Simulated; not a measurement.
## AlAs, space group P6_3mc: cell relaxations under several functionals, step by step

With the program through its Python package.

Notebook, run cell by cell (the value of a cell's last expression is shown):

In [1]:
```python
import dft as az
import numpy as np
```

In [2]:
```python
SETTINGS = {
    'kgrid': (6, 6, 4),
    'occupations': 'fixed',
}
```

In [3]:
```python
def edges_and_angles(cell):
    cell = np.asarray(cell)
    a, b, c = np.linalg.norm(cell, axis=1)
    cosines = cell[1] @ cell[2] / (b * c), cell[0] @ cell[2] / (a * c), cell[0] @ cell[1] / (a * b)
    return (a, b, c, *np.degrees(np.arccos(cosines)))
```

In [4]:
```python
system = (
    az.Lattice.from_parameters(4.002394, 4.002394, 6.577805, alpha=90, beta=90, gamma=120)
    .space_group(186)
    .atom('Al', [1 / 3, 2 / 3, 0.000683])
    .atom('As', [1 / 3, 2 / 3, 0.375317])
)

model = system.calculation().kpoints(*SETTINGS['kgrid']).occupations(SETTINGS['occupations']).relax(cell=True)
```

In [5]:
```python
levels = [('blyp', 'd3bj'), ('lda', 'none'), ('pbesol', 'd3bj')]
print('level            a       b       c    alpha   beta  gamma  V/atom  steps')
for name, dispersion in levels:
    seen = []
    run = model.functional(name, dispersion=dispersion).session().plan()
    done = run.execute(on_event=lambda e: seen.append(e) if e['event'] == 'relax_step' else None)
    cell = done.lattice.cell_ang
    label = name if dispersion == 'none' else f'{name}+{dispersion}'
    print('{:13s} {:7.4f} {:7.4f} {:7.4f} {:6.2f} {:6.2f} {:6.2f}'.format(label, *edges_and_angles(cell)), f'{abs(np.linalg.det(cell)) / len(done.lattice.sites):7.3f} {len(seen):5d}')
```
```text
level            a       b       c    alpha   beta  gamma  V/atom  steps
DeckWarning: basis.ecutwfc = 420 eV, auto-derived from the records' recommended cutoffs: set by Al (normal level)
blyp+d3bj      3.9778  3.9778  6.5522  90.00  90.00 120.00  22.446     5
lda            3.9725  3.9725  6.5249  90.00  90.00 120.00  22.293     4
pbesol+d3bj    3.9686  3.9686  6.5169  90.00  90.00 120.00  22.222     4
```

From smallest to largest: PBEsol+D3BJ (22.22 Å³ an atom, -2.6 % against the start), LDA (22.29 Å³ an atom, -2.3 % against the start) and BLYP+D3BJ (22.45 Å³ an atom, -1.6 % against the start). The spread is 1.0 % in volume.

What to keep in mind:
- This cell is a computed structure, which may not be the phase found in nature.
- Warnings are shown shortened and without file and line.
- Run time: 32 s on 1 thread of Intel(R) Xeon(R) Processor @ 2.30GHz, with other jobs on the host, peak memory 0.54 GiB.
